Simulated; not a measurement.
## Two states of EuIn2Au

```
CELL_PARAMETERS angstrom
2.32024 5.47965 0.00000
2.32024 -5.47965 0.00000
0.00000 0.00000 -7.46978
ATOMIC_POSITIONS crystal
In 0.36364 0.63636 0.94763
In 0.63636 0.36364 0.44763
In 0.63636 0.36364 0.05237
In 0.36364 0.63636 0.55237
Au 0.78946 0.21054 0.75000
Au 0.21054 0.78946 0.25000
Eu 0.07593 0.92407 0.75000
Eu 0.92407 0.07593 0.25000
```

The numbers come from plane-wave PAW DFT: PBE, 420 eV, 4×4×3 (shifted by 0.5, 0.5, 0.5 steps) k points, methfessel-paxton occupations (width 0.1783 eV). Nothing was relaxed.

State A: Eu7 up, Eu8 down (collinear spin). State B: Eu7 up, Eu8 up (collinear spin).

Task: Which state is lower, and how do they differ?

Result: State B is lower by 2.5 meV an atom at zero smearing. So small a gap isn't resolved on this mesh where a state is a metal.

```
state  free energy (meV/atom)  largest moment in a small sphere (μB)  net moment (μB/cell)  gap on mesh (eV)  pressure (GPa)  largest force (eV/Å)
    A                     2.3                                   6.76                  0.00             metal             3.8                  0.28
    B                     0.0                                   6.76                 13.96             metal             3.8                  0.28
```

Origin: a database entry at a rescaled volume. Caveats: the k mesh is coarse if the cell is a metal; wide smearing; f shells without a U or exact exchange are poorly placed.

Time and hardware: of two timed runs behind this (inputs of 8 atoms), the shorter took 2.5 min of wall time and the longer 2.8 min, on one thread (processor not recorded). The program was a development build.
